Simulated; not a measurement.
EuSe (Fm-3m); U = 3 eV on Eu f.

```
CELL_PARAMETERS angstrom
0.00000 3.09550 3.09550
3.09550 0.00000 3.09550
3.09550 3.09550 0.00000
ATOMIC_POSITIONS crystal
Eu 0.00000 0.00000 0.00000
Se 0.50000 0.50000 0.50000
```

The source of the geometry is a structure as deposited in COD; atoms and cell stay fixed.

Functional, mesh and filling: LDA, 11×11×11 k mesh, Fermi–Dirac smearing of 0.05 eV. LAPW is all-electron LAPW. Site moments are integrated in spheres about the atoms. Start moments (μB): Eu1 7. DFT+U (Dudarev's form): U = 3.0 eV on Eu f.

Iteration by iteration:

```tsv
iteration	Harris–Foulkes energy less the last (meV)	density residual (eV)	M (μB)	∫|m| (μB)
1	-210.992	7.3e-01	7.0000	7.0762
2	-9.404	1.3e-01	7.0000	7.0961
3	3.014	1.3e-02	7.0000	7.1062
4	2.804	1.5e-03	7.0000	7.1138
5	0.583	2.2e-05	7.0000	7.1168
6	0.179	5.8e-06	7.0000	7.1175
7	0.005	1.0e-07	7.0000	7.1176
8	0.000	4.3e-09	7.0000	7.1174
9	0.000	6.7e-11	7.0000	7.1174
10	0.000	8.1e-12	7.0000	7.1174
```

Site moments (μB): Eu1 6.96, Se2 -0.06. Cell moment 7.00 μB.

Spin–orbit coupling is left out although heavy atoms are present. With open f shells a run can end in a state that isn't the lowest. These are results for the start and cell typed. The real compound can order otherwise, in a larger cell, or not at all, since semilocal functionals at zero temperature often overstate magnetism.

Timing: the run behind this (2 atoms in its input) needed 63 s of wall time on one thread of Arm Neoverse V1, with a peak memory of 0.62 GiB. Command: `dft run input.yaml --threads 1 --pin off --max-ram 3072MiB --backend cpu --events-out ev --progress --plain --runs-dir out`. The host was shared, so the time is rough. The program was a development build.
